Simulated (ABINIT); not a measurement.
Crystal: NbC (Niobocarbide).

```
CELL_PARAMETERS angstrom
0.00000 2.23455 2.23455
2.23455 0.00000 2.23455
2.23455 2.23455 0.00000
ATOMIC_POSITIONS crystal
Nb 0.00000 0.00000 0.00000
C 0.50000 0.50000 0.50000
```

Program: ABINIT 10.8.3 (patched build). Alike in all runs: task band structure; cell as given; k mesh 10 × 10 × 10; smearing fermi-dirac 0.05 eV.

Order these runs on this cell by their pressure, lowest first.
A. level rPW86PBE; potentials or basis JTH PAW PBE v2.0; spin SOC, no magnetisation; cutoff (eV) 517; fine-grid cutoff 1034.03 eV
B. level PBEsol; potentials or basis JTH PAW PBE v2.0; spin SOC, no magnetisation; cutoff (eV) 517; fine-grid cutoff 1034.03 eV
C. level revPBE; potentials or basis JTH PAW PBE v2.0; spin SOC, no magnetisation; cutoff (eV) 517; fine-grid cutoff 1034.03 eV
D. level AM05; potentials or basis JTH PAW PBE v2.0; spin off; cutoff (eV) 517; fine-grid cutoff 1034.03 eV
E. level LDA-PZ; potentials or basis JTH PAW LDA v2.0; spin off; cutoff (eV) 544; fine-grid cutoff 1088.46 eV

E (-9.4 GPa), D (-6.1 GPa), B (-4.5 GPa), C (5.3 GPa), A (12.7 GPa).

Caveats: the PAW data sets were made with another functional, which shifts forces and pressure a little (some runs).

Runs at the PBE level aren't shown here.

Run times: 5 timed runs behind this (inputs of 2 atoms) took 29 s to 2.1 min of wall time each (median 99 s), on one thread of Arm Neoverse V1 or Arm Neoverse V2. Of these: AM05 band structure, 29 s; PBEsol band structure with spin-orbit coupling, 2.1 min. Launch command: `abinit run.abi > log 2>&1`. Each time covers all that its run computed. The hosts were shared, so the times are rough.
